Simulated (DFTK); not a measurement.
# NbC (Niobocarbide) (Fm-3m) in DFTK: equation of state

Aim: energy against volume of NbC (Niobocarbide) in PBE, for its equilibrium volume and stiffness.

Program: DFTK 0.8.2. These are calculated values, not measurements. Logs are shortened: lines on timing, memory, paths and dates and some standing lists are left out, and cuts for length are marked.

### Step 1. The structure

Symmetry: Fm-3m, No. 225, cubic system. Conventional cell: a = 4.469 Å, b = 4.469 Å, c = 4.469 Å, α = 90.00°, β = 90.00°, γ = 90.00°. Around Nb (site symmetry m-3m) lie 6 C at 2.23 Å. C (site symmetry m-3m) is surrounded by 6 Nb at 2.23 Å.

### Step 2. Equation of state, PBE

Contents of run.jl:

```julia
using DFTK
using PseudoPotentialData
using Unitful, UnitfulAtomic
using LinearAlgebra, Printf
include("save.jl")
disable_threading()

# lattice vectors are the columns
lattice = austrip(1u"Å") * [           0.0        2.23455        2.23455;
                  2.23455            0.0        2.23455;
                  2.23455        2.23455            0.0]
symbols   = [:Nb, :C]
positions = [[0.0, 0.0, 0.0],
             [0.5, 0.5, 0.5]]
pseudopotentials = PseudoFamily("dojo.nc.sr.pbe.v0_4_1.standard.upf")
elements = Dict(s => ElementPsp(s, pseudopotentials) for s in unique(symbols))
atoms    = [elements[s] for s in symbols]

build_model(lattice, positions; symmetries=true) =
    model_DFT(lattice, atoms, positions;
              functionals=PBE(),
              temperature=austrip(0.05u"eV"),
              smearing=Smearing.FermiDirac(),
              symmetries)
Ecut  = 41.0  # hartree
kgrid = [10, 10, 10]
tol   = 1e-6
to_GPa = ustrip(uconvert(u"GPa", 1u"hartree/bohr^3"))

results["points"] = []
for scale in [0.94, 0.96, 0.98, 1.0, 1.02, 1.04, 1.06]
    println("\n=== scale = ", scale)
    model = build_model(cbrt(scale) * lattice, positions)
    basis = PlaneWaveBasis(model; Ecut, kgrid)
    t0 = time()
    scfres = self_consistent_field(basis;
                                   tol,
                                   nbandsalg=AdaptiveBands(model; n_bands_converge=13))
    seconds = time() - t0
    @printf "SCF: %d iterations, %.1f s\n" scfres.n_iter seconds
    forces = compute_forces_cart(scfres)
    stress = compute_stresses_cart(scfres)
    @printf "V = %.5f Å^3  F = %.8f Ha  max force = %.5f eV/Å  p = %.4f GPa\n" ustrip(auconvert(u"Å^3", model.unit_cell_volume)) scfres.energies.total ustrip(auconvert(u"eV/Å", maximum(norm, forces))) (-tr(stress) / 3 * to_GPa)
    push!(results["points"], save_scf!(scfres; forces, stress, d=Dict{String,Any}("seconds" => seconds, "n_matvec" => get(scfres, :n_matvec, 0))))
end

# third-order Birch-Murnaghan fit in x = V^(-2/3)
V = [0.94, 0.96, 0.98, 1.0, 1.02, 1.04, 1.06] * abs(det(lattice))
E = [p["total"] for p in results["points"]]
x = V .^ (-2 / 3)
c = [x .^ 0 x x .^ 2 x .^ 3] \ E
Δ = c[3]^2 - 3c[2] * c[4]
if Δ > 0
    x0 = (-c[3] + sqrt(Δ)) / 3c[4]
    B0 = 4 / 9 * x0^(7 / 2) * (2c[3] + 6c[4] * x0)
    @printf "V0 = %.4f Å^3  B0 = %.2f GPa\n" ustrip(auconvert(u"Å^3", x0^(-3 / 2))) B0 * to_GPa
end
```

Potentials or basis: dojo.nc.sr.pbe.v0_4_1.standard.upf (PBE).

On the command line:

```sh
$ julia --threads=1 run.jl  # save.jl only writes the numbers to a file and isn't shown; printed stress counts tension as positive; times include loading and compiling
```

The log of the run:

```text
=== scale = 0.94
n     Energy            log10(ΔE)   log10(Δρ)   Diag   Δtime
---   ---------------   ---------   ---------   ----   ------
  1   -68.02880051539                   -0.40    4.6    7.46s
  2   -68.34073689734       -0.51       -1.04    2.8    4.30s
  3   -68.34561009668       -2.31       -1.41    2.3    4.22s
  4   -68.34595048223       -3.47       -2.24    2.0    3.62s
  5   -68.34600504285       -4.26       -2.88    2.2    3.63s
  6   -68.34600621361       -5.93       -3.38    2.5    3.29s
  7   -68.34600650099       -6.54       -4.10    2.0    3.27s
  8   -68.34600651088       -8.00       -4.63    2.5    4.12s
  9   -68.34600651107       -9.71       -5.22    2.0    4.22s
 10   -68.34600651110      -10.62       -6.11    2.1    4.44s
SCF: 10 iterations, 43.0 s
V = 20.97626 Å^3  F = -68.34600651 Ha  max force = 0.00000 eV/Å  p = 25.5031 GPa

=== scale = 0.96
n     Energy            log10(ΔE)   log10(Δρ)   Diag   Δtime
---   ---------------   ---------   ---------   ----   ------
[... 53 further cycles ...]
  1   -67.99942006979                   -0.40    4.7    5.98s
  2   -68.34309809174       -0.46       -1.01    2.8    4.78s
  3   -68.34800231646       -2.31       -1.33    2.3    4.10s
  4   -68.34864819204       -3.19       -2.14    2.0    4.44s
  5   -68.34872575435       -4.11       -2.62    2.1    4.27s
  6   -68.34872845484       -5.57       -3.22    2.1    4.53s
  7   -68.34872922710       -6.11       -4.11    2.2    4.06s
  8   -68.34872923946       -7.91       -4.53    2.9    4.68s
  9   -68.34872924021       -9.12       -4.88    1.5    3.53s
 10   -68.34872924041       -9.70       -6.02    2.0    3.86s
SCF: 10 iterations, 45.4 s
V = 23.65408 Å^3  F = -68.34872924 Ha  max force = 0.00000 eV/Å  p = -12.8857 GPa
V0 = 22.5668 Å^3  B0 = 300.36 GPa
```

Run time: 11 min. Hardware: 1 thread of Intel Xeon Platinum 8488C (Sapphire Rapids), shared host; peak memory 1.7 GiB.

What came out:

* Equilibrium volume: 11.28 Å³/atom
* Bulk modulus: 300 GPa
* Pressure derivative of the bulk modulus: 4.2

Energy against volume, from the lowest point:
| volume (Å³/atom) | energy (meV/atom) |
| --- | --- |
| 10.488 | 58.89 |
| 10.711 | 29.00 |
| 10.934 | 9.91 |
| 11.158 | 0.57 |
| 11.381 | 0.00 |
| 11.604 | 7.36 |
| 11.827 | 21.84 |

### Step 3. Single point, PBE, 10.49 Å³/atom (volume scaled by 0.94)

run.jl is that of step 2.

Potentials or basis: dojo.nc.sr.pbe.v0_4_1.standard.upf (PBE).

On the command line:

```sh
$ julia --threads=1 run.jl  # one pass of the loop, scale = 0.94; save.jl only writes the numbers to a file and isn't shown; printed stress counts tension as positive; times include loading and compiling
```

Run time: 43 s. Hardware: 1 thread of Intel Xeon Platinum 8488C (Sapphire Rapids), shared host.

It converged, with:

* Free energy: -1859.7896 eV
* Pressure: 25.5 GPa
* Band gap on the k mesh: none (metal or under the smearing width)

### Step 4. Single point, PBE, 10.71 Å³/atom (volume scaled by 0.96)

run.jl is that of step 3.

On the command line:

```sh
$ julia --threads=1 run.jl  # one pass of the loop, scale = 0.96; save.jl only writes the numbers to a file and isn't shown; printed stress counts tension as positive; times include loading and compiling
```

It took 42 s on 1 thread of Intel Xeon Platinum 8488C (Sapphire Rapids), shared host.

The run converged. Its results:

```yaml
Free_energy: -1859.8494 eV
Pressure: 17.3 GPa
Band_gap_on_the_k_mesh: none (metal or under the smearing width)
```

### Step 5. Single point, PBE, 10.93 Å³/atom (volume scaled by 0.98)

run.jl is that of step 4.

On the command line:

```sh
$ julia --threads=1 run.jl  # one pass of the loop, scale = 0.98; save.jl only writes the numbers to a file and isn't shown; printed stress counts tension as positive; times include loading and compiling
```

It took 48 s on 1 thread of Intel Xeon Platinum 8488C (Sapphire Rapids), shared host.

It converged, with:

| Quantity | Value |
| --- | --- |
| Free energy | -1859.8875 eV |
| Pressure | 10.0 GPa |
| Band gap on the k mesh | none (metal or under the smearing width) |

### Step 6. Single point, PBE, 11.16 Å³/atom

run.jl is that of step 5.

Potentials or basis: dojo.nc.sr.pbe.v0_4_1.standard.upf (PBE).

On the command line:

```sh
$ julia --threads=1 run.jl  # one pass of the loop, scale = 1.0; save.jl only writes the numbers to a file and isn't shown; printed stress counts tension as positive; times include loading and compiling
```

Run time: 52 s. Hardware: 1 thread of Intel Xeon Platinum 8488C (Sapphire Rapids), shared host.

It converged, with:

| Quantity | Value |
| --- | --- |
| Free energy | -1859.9062 eV |
| Pressure | 3.3 GPa |
| Band gap on the k mesh | none (metal or under the smearing width) |

### Step 7. Single point, PBE, 11.38 Å³/atom (volume scaled by 1.02)

run.jl is that of step 6.

On the command line:

```sh
$ julia --threads=1 run.jl  # one pass of the loop, scale = 1.02; save.jl only writes the numbers to a file and isn't shown; printed stress counts tension as positive; times include loading and compiling
```

Run time: 54 s. Hardware: 1 thread of Intel Xeon Platinum 8488C (Sapphire Rapids), shared host.

It converged, with:

```yaml
Free_energy: -1859.9074 eV
Pressure: -2.6 GPa
Band_gap_on_the_k_mesh: none (metal or under the smearing width)
```

### Step 8. Single point, PBE, 11.60 Å³/atom (volume scaled by 1.04)

run.jl is that of step 7.

On the command line:

```sh
$ julia --threads=1 run.jl  # one pass of the loop, scale = 1.04; save.jl only writes the numbers to a file and isn't shown; printed stress counts tension as positive; times include loading and compiling
```

Run time: 54 s. Hardware: 1 thread of Intel Xeon Platinum 8488C (Sapphire Rapids), shared host.

Results (log left out):

- Free energy: -1859.8926 eV
- Pressure: -8.0 GPa
- Band gap on the k mesh: none (metal or under the smearing width)

### Step 9. Single point, PBE, 11.83 Å³/atom (volume scaled by 1.06)

run.jl is that of step 8.

Potentials or basis: dojo.nc.sr.pbe.v0_4_1.standard.upf (PBE).

On the command line:

```sh
$ julia --threads=1 run.jl  # one pass of the loop, scale = 1.06; save.jl only writes the numbers to a file and isn't shown; printed stress counts tension as positive; times include loading and compiling
```

Wall time 45 s (1 thread of Intel Xeon Platinum 8488C (Sapphire Rapids), shared host).

Results (log left out):

* Free energy: -1859.8637 eV
* Pressure: -12.9 GPa
* Band gap on the k mesh: none (metal or under the smearing width)
